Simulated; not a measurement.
The following input was run with an electronic-structure code.

```yaml
crystal:
  lattice:
    - [1.8417705743, 1.0633467369, 5.3824472169]
    - [-1.8417705743, 1.0633467369, 5.3824472169]
    - [0.0, -2.1266934737, 5.3824472169]
  atoms:
    - { symbol: Ca, position: [0.0, 0.0, 0.0] }
    - { symbol: Si, position: [0.7954262971, 0.7954262971, 0.7954262971] }
    - { symbol: Si, position: [0.2045737029, 0.2045737029, 0.2045737029] }
basis:
  ecutwfc: 420
kpoints:
  mp_grid: { grid: [15, 15, 15] }
hamiltonian:
  xc: pbesol
scf:
  occupations: { method: gaussian, width: 0.1 }
output:
  forces: true
  stress: true
  eigenvalues: true
  populations: true
```

Launched with
```bash
dft run input.yaml --threads 1 --pin off --max-ram 1331MiB --backend cpu --events-out ev --progress --plain --runs-dir out
```

The calculation used DFT PBEsol, scalar-relativistic, plane waves, PAW.

From the run's log, abridged:

```
Pseudopotentials: kind: paw
Pseudopotential: Ca, paw, valence charge 10, recommended cutoff 420 eV (normal)
Pseudopotential: Si, paw, valence charge 4, recommended cutoff 420 eV (normal)
Functional definition: PBEsol
Crystal: 3 atoms, lattice volume = 63.247 Å³
Basis set: ecut = 420 eV, 1235 PW (Γ), FFT grids on a1−a3, a2−a3, a3, exchange–correlation on 50×50×80 points (8 copies of the dense FFT grid, shifted against one another)
Bands: 13, of which v1, the nominal top of the filled ones, is band 9 counted from 1 (8 counted from 0)
Symmetry: 12 space group operations
Space group: R-3m (ITA 166), of the structure as read, at distance tolerance 4.0e-5 Å
k-points: 344 of 3375
Initial density: superposition of atomic densities (neutral atoms: chi_scale 0, normalization atom), corrected by the library's trained network
Initial wavefunctions: pseudopotential atomic-orbital guess
Functional: x = pbesol(κ = 0.804, μ = 0.12345679), c = pbesol(β = 0.046)
SCF iter   1: F=—  HF=-3037.707923 eV  |F-HF|=—  |Δ(HF+E_count)|=         —  Δρ=2.56e-3  dr2=4.06e-3  ethr=1.77e-3  ⟨swp⟩=7.1  Hψ=32370  notcnv=0
SCF iter   2: F=—  HF=-3037.707565 eV  |F-HF|=—  |Δ(HF+E_count)|=   3.58e-4  Δρ=1.55e-3  dr2=1.80e-3  ethr=2.25e-5  ⟨swp⟩=2.1  Hψ=8545  notcnv=0
SCF iter   3: F=—  HF=-3037.707392 eV  |F-HF|=—  |Δ(HF+E_count)|=   1.73e-4  Δρ=3.35e-4  dr2=1.15e-4  ethr=1.00e-5  ⟨swp⟩=2.2  Hψ=5742  notcnv=0
SCF iter   4: F=—  HF=-3037.707382 eV  |F-HF|=—  |Δ(HF+E_count)|=   1.05e-5  Δρ=1.21e-4  dr2=2.75e-5  ethr=6.36e-7  ⟨swp⟩=2.1  Hψ=7157  notcnv=0
SCF iter   5: F=—  HF=-3037.707394 eV  |F-HF|=—  |Δ(HF+E_count)|=   1.20e-5  Δρ=2.50e-5  dr2=8.42e-7  ethr=1.53e-7  ⟨swp⟩=2.0  Hψ=5308  notcnv=0
SCF iter   6: F=-3037.707394 eV  HF=-3037.707394 eV  |F-HF|=5.02e-8  |Δ(HF+E_count)|=   4.81e-8  Δρ=6.73e-6  dr2=8.38e-8  ethr=5.56e-10  ⟨swp⟩=3.2  Hψ=18252  notcnv=0
SCF 1 converged in 6 iterations: F = -3037.707394 eV  dr2 = 8.38e-8
SCF converged after 6 iterations
Free energy (F): -3037.707394 eV
Harris-Foulkes:  -3037.707394 eV  (|F-HF|=5.02e-8)
Internal energy: -3037.700713 eV  (E = F + TS)
E sigma→0 (E₀):  -3037.704054 eV
Entropy (-TS):   -0.006680 eV (-2.227 meV/atom)
Fermi energy:    7.602431 eV
--- Per-component energies (eV) ---
  E_band       = -115.526580
  E_kinetic    = 359.380682
  E_local      = -815.943549  (includes V_loc(G=0)·N_el)
  E_nonlocal   = 116.777418
  E_hartree    = 279.297305
  E_xc         = -245.868420
  E_vxc        = -264.871852  (∫ρ·V_xc dr)
  E_paw        = -1834.358809  (= ΣΔE_a)
  E_vpaw       = -69.468548  (= ΣTr[D̂ρ^β])
  E_aug_tail   = 0.000007  (compensation charges beyond the density's cutoff)
  E_ewald      = -897.167264
  E_core_change = 0.181916  (= ΣΔE_core)
  E_smearing   = -0.006680  (= −TS)
--- Forces (eV/Å), atoms counted from 1 ---
  atom   1  Ca     0.00000000     0.00000000     0.00000000
  atom   2  Si     0.00000000     0.00000000     1.50677452
  atom   3  Si     0.00000000     0.00000000    -1.50677452
--- Stress (GPa, compression-positive) ---
        3.318874       0.000000       0.000000
        0.000000       3.318874       0.000000
        0.000000       0.000000      -4.408278
  P = ⅓ Tr σ = 0.7432 GPa (7.432 kbar)
--- Band table (eV; the first three rows and the last of 344) ---
  k-point 0: bands = ["-32.8361", "-14.0018", "-13.8898", "-13.8898", "-3.3535", "2.9927", "4.8132", "7.7232", "7.7232", "10.8224", "10.8224", "11.1672", "11.3982"]
  k-point 1: bands = ["-32.8351", "-13.9998", "-13.9002", "-13.8921", "-3.2916", "2.9951", "4.8998", "7.3129", "7.6146", "10.6041", "10.6999", "11.1553", "11.5682"]
  k-point 2: bands = ["-32.8323", "-13.9944", "-13.9294", "-13.8986", "-3.1076", "3.0032", "5.1373", "6.4325", "7.3385", "10.1147", "10.6558", "10.7267", "11.7398"]
  k-point 343: bands = ["-32.8350", "-14.0117", "-13.9003", "-13.8923", "-2.9715", "1.4146", "7.5468", "8.0256", "8.2695", "8.6765", "9.6907", "9.7704", "11.3570"]
--- Löwdin populations: 3 sites ---
  site symbol q [e]
     0     Ca      8.4696
     1     Si      4.5650
     2     Si      4.5650
  spilling = 0.022249 (of n_electrons = 18.000000)
```

The calculation finished and met its thresholds.

Timing: the PBEsol single point behind this (3 atoms in its input) took 44 s of wall time on one thread (processor not recorded). The program was a development build.
